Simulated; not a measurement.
Free-standing sheet of ZrCl₂, cell area 9.873 Å²:

```
CELL_PARAMETERS angstrom
3.37642 0.00000 0.00000
-1.68821 2.92406 0.00000
0.00000 0.00000 32.84692
ATOMIC_POSITIONS crystal
Cl 0.33333 0.66667 0.44766
Zr 0.66667 0.33333 0.50000
Cl 0.33333 0.66667 0.55234
```

Method: DFT PBE+D3(BJ), scalar-relativistic, plane waves, PAW. Plane waves to 420 eV, a k mesh through Γ of 9×9×1 on the computed 3-atom cell and Gaussian smearing (0.02 eV); no spin polarisation. No periodic images along c.

In an external field along +c, atoms held, its energy changes by -5.254 meV a cell at +0.2 V/Å and by -5.254 meV at −0.2 V/Å.

(1) What dipole and polarisability along c does the sheet have?

(2) What thickness does that polarisability stand for?

(3) Predict the energy change at +0.35 V/Å.

## Answers

(1) ΔE = −pF − αF²/2. The odd part gives p = −[ΔE(+F) − ΔE(−F)]/(2F) = 0.0000 e·Å a cell (none within the accuracy). The even part gives α = −[ΔE(+F) + ΔE(−F)]/F² = 0.2627 e·Å²/V.

(2) α/(ε0·A) = 0.2627 × 180.95/9.873 = 4.81 Å. For a slab of thickness t and dielectric constant ε this equals t(1 − 1/ε), so it is the thickness over which the sheet would screen the field wholly.

(3) −p·0.35 − α·0.35²/2 = -16.09 meV; the calculation gives -16.10 meV, so the response is still linear.

Cost: 4 timed runs behind this (PBE+D3(BJ) single point; inputs of 3 atoms) took 14 to 40 s of wall time each, on one thread (processor not recorded). The program was a development build.
